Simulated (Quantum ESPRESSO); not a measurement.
Write the native input for Quantum ESPRESSO 7.5 that does the following.

- Task: single point
- Functional: PBE
- Potentials or basis: SSSP 1.3 efficiency PBE
- Cutoff: 748 eV
- Density cutoff: 5987 eV
- k mesh: 7 × 7 × 8
- Occupations: fermi-dirac, width 0.05 eV
- Spin: collinear spin, ferromagnetic start
- Starting moments: [3.0, 0.0] μB
- Mixing beta: 0.3
- Most SCF iterations: 120
- SCF threshold: 4e-10 Ry

NdAs:

```
Nd As
1.0
     3.88381    0.00000    0.00000
     0.00000    3.88381    0.00000
     0.00000    0.00000    3.27663
Nd As
1 1
Cartesian
  0.0000 0.0000 0.0000
  1.9419 1.9419 1.6383
```

The cell comes from a database or a generator and needn't be the stable form of this composition.

One way to write it, as run:

pw.in

```
&CONTROL
  calculation = 'scf'
  prefix = 'pwscf'
  outdir = './tmp'
  pseudo_dir = './pseudo'
  tprnfor = .true.
  tstress = .true.
  disk_io = 'nowf'
/
&SYSTEM
  ibrav = 0
  nat = 2
  ntyp = 2
  ecutwfc = 55
  ecutrho = 440
  nbnd = 19
  occupations = 'smearing'
  smearing = 'fd'
  degauss = 0.00367493
  nspin = 2
  starting_magnetization(1) = 0.2143
  starting_magnetization(2) = 0
/
&ELECTRONS
  conv_thr = 4d-10
  electron_maxstep = 120
  mixing_beta = 0.3
/
ATOMIC_SPECIES
Nd   144.2420 Nd.paw.z_14.atompaw.wentzcovitch.v1.2.upf
As    74.9216 As.pbe-n-rrkjus_psl.0.2.UPF
CELL_PARAMETERS angstrom
   3.8838100000    0.0000000000    0.0000000000
   0.0000000000    3.8838100000    0.0000000000
   0.0000000000    0.0000000000    3.2766250000
ATOMIC_POSITIONS crystal
Nd     0.0000000000    0.0000000000    0.0000000000
As     0.5000000000    0.5000000000    0.5000000000
K_POINTS automatic
7 7 8 0 0 0
```

Potentials or basis: SSSP 1.3 efficiency PBE.

Launch:

```console
$ OMP_NUM_THREADS=1 pw.x -in pw.in > pw.out
```

Results of the run:

The pressure is -1.3 GPa and the band gap on the k mesh is none (metal or under the smearing width). The net moment is 3.54 μB per cell. The absolute moment is 3.79 μB per cell and the site moments are Nd +3.45; As -0.12 μB. The valence electrons inside the program's atomic spheres are Nd 11.80; As 4.35.

Caveat: the magnetic or orbital state may not be the lowest; spin-orbit coupling is left out, which moves the levels of the heavy elements; without U or exact exchange the f levels are misplaced, which can close gaps and shift moments and volumes.

It took 120 s on 1 thread of Intel(R) Xeon(R) 6975P-C (Granite Rapids) (shared host), peak memory 0.61 GiB.
